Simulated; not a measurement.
**ZrB: do energies and stresses tell the same story?**

These are results of DFT PBEsol, scalar-relativistic, plane waves, PAW, not measurements.

Plane waves to 420 eV, a k mesh through Γ of 14×14×14 on the computed 2-atom cell and Gaussian smearing (0.10 eV); no spin polarisation.

Relaxed cell: Fm-3m, a = 4.862 Å, b = 4.862 Å, c = 4.862 Å, α = 90.00°, β = 90.00°, γ = 90.00°, 2 atoms in the primitive cell. Whether it is the stable form of this composition wasn't checked.

Energies at zero smearing and pressures from the stress tensor, at volumes with shape and atoms relaxed:
```csv
V (Å³/atom),E − E(first) (meV/atom),P (GPa)
12.644,0.00,27.74
13.075,-62.80,19.18
13.506,-104.20,11.82
13.937,-127.18,5.47
14.368,-134.28,0.00
14.800,-127.71,-4.72
15.231,-109.33,-8.79
15.805,-69.24,-13.37
```

Q: Check P = −dE/dV between neighbouring volumes, and get the bulk modulus from the pressures alone.

A: With 1 eV/Å³ = 160.2 GPa:
```csv
middle V (Å³/atom),−ΔE/ΔV (GPa),mean P (GPa)
12.860,23.340,23.458
13.291,15.391,15.498
13.722,8.539,8.643
14.153,2.642,2.734
14.584,-2.445,-2.361
15.015,-6.832,-6.757
15.518,-11.174,-11.081
```

The two differ by 0.12 GPa at most. The mean of two end pressures misses the average over a step by about ΔV² P″/12, up to 0.11 GPa here; with that taken off 0.03 GPa remains. The stress is the derivative of the free energy, not of the energy at zero smearing, and with free energies 0.00 GPa remains. Around V = 14.368 Å³/atom, the two neighbours give B = −V ΔP/ΔV = 14.368 × 10.19 / 0.862 = 169.8 GPa, against B0 = 169.2 GPa from the Birch–Murnaghan fit of the energies.

Wall-clock times with 2 atoms in the input, where recorded: PBEsol single point (8 runs), 1.9 to 16 s each on one thread of Arm Neoverse V1; PBEsol cell relaxation, 2.6 s on 4 threads of AMD EPYC 7R43 (Zen 3). Launch command of the longest: `dft run input.yaml --threads 1 --pin off --max-ram 2560MiB --backend cpu --events-out ev --progress --plain --runs-dir out`. Each time covers all that its run computed. The hosts were shared, and the program was a development build.
